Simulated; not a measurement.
Does relaxation matter for the field gradients of TiO2 with fluorine replacing O?

Start: a supercell of TiO2 (space group C2/m) built from a Materials Project structure (computed, not necessarily an observed phase), with all atoms left at the host's positions.

```cif
data_Ti16O31F
_symmetry_space_group_name_H-M 'Cm'
_symmetry_Int_Tables_number 8
_cell_length_a 13.2324
_cell_length_b 7.5339
_cell_length_c 12.1563
_cell_angle_alpha 90.000
_cell_angle_beta 104.430
_cell_angle_gamma 90.000
loop_
_atom_site_label
_atom_site_type_symbol
_atom_site_symmetry_multiplicity
_atom_site_Wyckoff_symbol
_atom_site_fract_x
_atom_site_fract_y
_atom_site_fract_z
Ti1 Ti 2 a 0.9558 0.0000 0.1953
Ti2 Ti 2 a 0.4558 0.0000 0.1953
Ti3 Ti 4 b 0.2058 0.7500 0.6953
Ti5 Ti 2 a 0.3052 0.0000 0.9001
Ti6 Ti 2 a 0.8052 0.0000 0.9001
Ti7 Ti 4 b 0.0552 0.2500 0.4001
Ti9 Ti 2 a 0.0442 0.0000 0.8047
Ti10 Ti 2 a 0.5442 0.0000 0.8047
Ti11 Ti 4 b 0.7942 0.2500 0.3047
Ti13 Ti 2 a 0.6948 0.0000 0.0999
Ti14 Ti 2 a 0.1948 0.0000 0.0999
Ti15 Ti 4 b 0.9448 0.7500 0.5999
F F 2 a 0.1558 0.0000 0.9416
O18 O 2 a 0.6558 0.0000 0.9416
O19 O 4 b 0.9058 0.2500 0.4416
O21 O 2 a 0.0343 0.0000 0.3619
O22 O 2 a 0.5343 0.0000 0.3619
O23 O 4 b 0.2843 0.7500 0.8619
O25 O 2 a 0.9359 0.0000 0.8672
O26 O 2 a 0.4359 0.0000 0.8672
O27 O 4 b 0.6859 0.2500 0.3672
O29 O 2 a 0.8442 0.0000 0.0584
O30 O 2 a 0.3442 0.0000 0.0584
O31 O 4 b 0.0942 0.7500 0.5584
O33 O 2 a 0.8055 0.0000 0.2635
O34 O 2 a 0.3055 0.0000 0.2635
O35 O 4 b 0.0555 0.7500 0.7635
O37 O 2 a 0.0641 0.0000 0.1328
O38 O 2 a 0.5641 0.0000 0.1328
O39 O 4 b 0.3141 0.7500 0.6328
O41 O 2 a 0.1945 0.0000 0.7365
O42 O 2 a 0.6945 0.0000 0.7365
O43 O 4 b 0.9445 0.2500 0.2365
O45 O 2 a 0.9657 0.0000 0.6381
O46 O 2 a 0.4657 0.0000 0.6381
O47 O 4 b 0.7157 0.2500 0.1381
```

One atom of each set is listed; the run and its k-mesh use a cell of 48 atoms with edges of 7.61, 7.61, 15.58 Å.

Method: Kohn–Sham DFT, PBE, plane waves and PAW, scalar-relativistic, 420 eV cutoff, Γ-centred 3×3×2 k-points, Fermi–Dirac smearing 0.01 eV, cell charge +1.

The largest force at the start is 4.4 eV/Å. Relaxing the ions at fixed cell moves them by 0.175 Å at most (atom 14, Ti) and 0.047 Å rms.

```tsv
site	moved (Å)	first shell before	first shell after	V_zz before (10²¹ V/m²)	η before
Ti1	0.029	5 O at 1.78–2.03 Å; also 1 O at 2.34 Å	5 O at 1.78–2.02 Å	0.61	0.72
Ti5	0.102	5 O at 1.86–2.16 Å, 1 F at 2.16 Å	5 O at 1.81–2.15 Å, 1 F at 2.32 Å	4.68	0.58
Ti7	0.010	6 O at 1.86–2.16 Å	6 O at 1.86–2.16 Å	-1.84	0.85
Ti9	0.151	4 O at 1.78–2.03 Å, 1 F at 1.93 Å; also 1 O at 2.34 Å	4 O at 1.77–1.94 Å, 1 F at 2.07 Å	3.57	0.10
Ti11	0.048	5 O at 1.78–2.03 Å; also 1 O at 2.34 Å	5 O at 1.76–2.04 Å	0.12	0.57
Ti13	0.017	6 O at 1.86–2.16 Å	6 O at 1.86–2.16 Å	1.25	0.78
Ti14	0.175	1 F at 1.86 Å, 5 O at 1.87–2.16 Å	5 O at 1.85–2.13 Å, 1 F at 2.02 Å	4.79	0.25
Ti15	0.040	6 O at 1.86–2.16 Å	6 O at 1.85–2.17 Å	1.82	0.95
F	0.063	3 Ti at 1.86–2.16 Å	3 Ti at 2.02–2.32 Å	5.02	0.72
O21	0.016	3 Ti at 1.94–2.03 Å	3 Ti at 1.95–2.02 Å	2.58	0.91
O23	0.006	3 Ti at 1.94–2.03 Å	3 Ti at 1.94–2.04 Å	2.74	0.51
O34	0.067	4 Ti at 1.96–2.34 Å	4 Ti at 1.96–2.44 Å	-2.17	0.09
O37	0.035	2 Ti at 1.78–1.87 Å, angle 168°	2 Ti at 1.78–1.85 Å, angle 163°	-1.77	0.40
O41	0.052	4 Ti at 1.96–2.34 Å	4 Ti at 1.98–2.32 Å	1.20	0.59
O45	0.044	3 Ti at 1.94–2.03 Å	3 Ti at 1.90–1.98 Å	-3.04	0.34
O47	0.016	3 Ti at 1.94–2.03 Å	3 Ti at 1.92–2.04 Å	3.21	0.93
```

Task: How do the gradients change?

Result: 

```csv
site,V_zz after,η after,change of V_zz
Ti1,1.03,0.91,+0.42
Ti5,-3.33,0.80,–
Ti7,-1.72,0.70,+0.12
Ti9,3.88,0.04,+0.31
Ti11,1.21,0.48,–
Ti13,-1.91,0.70,–
Ti14,5.85,0.34,+1.06
Ti15,1.92,0.50,+0.10
F,6.76,0.43,+1.74
O21,2.76,0.74,+0.18
O23,2.77,0.83,+0.03
O34,-1.53,0.99,+0.64
O37,1.42,0.83,–
O41,-2.01,0.55,–
O45,3.02,0.87,–
O47,-2.74,0.83,–
```

The largest change of V_zz along a kept axis is on F, from 5.02 to 6.76. The whole tensor moves most on Ti14, by 2.83 along its most changed direction. Small gradients that grow severalfold: Ti11 (0.12 to 1.21). In per cent, |V_zz| changes by -7 to +70 on Ti, +35 on F, -30 to +7 on O (all sites that start above 0.5, bar those whose gradient vanishes or changes sign or whose main axis turns by over 40°). Where |V_zz| stays above 0.1 and the axes keep their order, η moves most on Ti15, from 0.95 to 0.50. On O34, O18, Ti3, Ti2 (not all in the table) V_xx and V_yy change places (or their axes turn by over 50°), so the two values of η hide a larger change. On Ti5, O47, O45, O37, Ti13, O41, Ti11, O42 and 3 more sites (not all in the table) the largest principal value lies along another axis in the second run, so the two V_zz can't be compared directly. The table leaves out 20 of the 36 sites, with |V_zz| up to 2.78; their tensors move by 1.07 at most along any direction. The statements above cover all sites. The host's own positions weren't relaxed first, so part of the change far from the defect can be the host's relaxation.

The defect repeats with the cell of 48 atoms, so it feels its images: sites between two images don't show the values beside a lone defect, and zeros or small values of η there can come from the images' arrangement. O and Ti carry a gradient in the pure host already, so the values there aren't the defect's effect alone. A uniform background compensates the cell's charge.
Before: The neighbours have not yet relaxed around the defect (largest force 4.4 eV/Å), so the values at and beside it are those of a strained start, not of the defect in a real crystal.
After: The relaxation keeps the site symmetry m of the start, so the impurity can move only within its mirror plane; a start off the site could end lower.

Time and hardware: of two timed runs behind this (inputs of 48 atoms), the shorter took 98 s of wall time and the longer 8.2 min, on 4 threads of Arm Neoverse V1. Launch command: `dft run input.yaml --threads 4 --pin off --max-ram 8192MiB --backend cpu --events-out ev --progress --plain --runs-dir out`. The machines were shared, and the program was a development build.
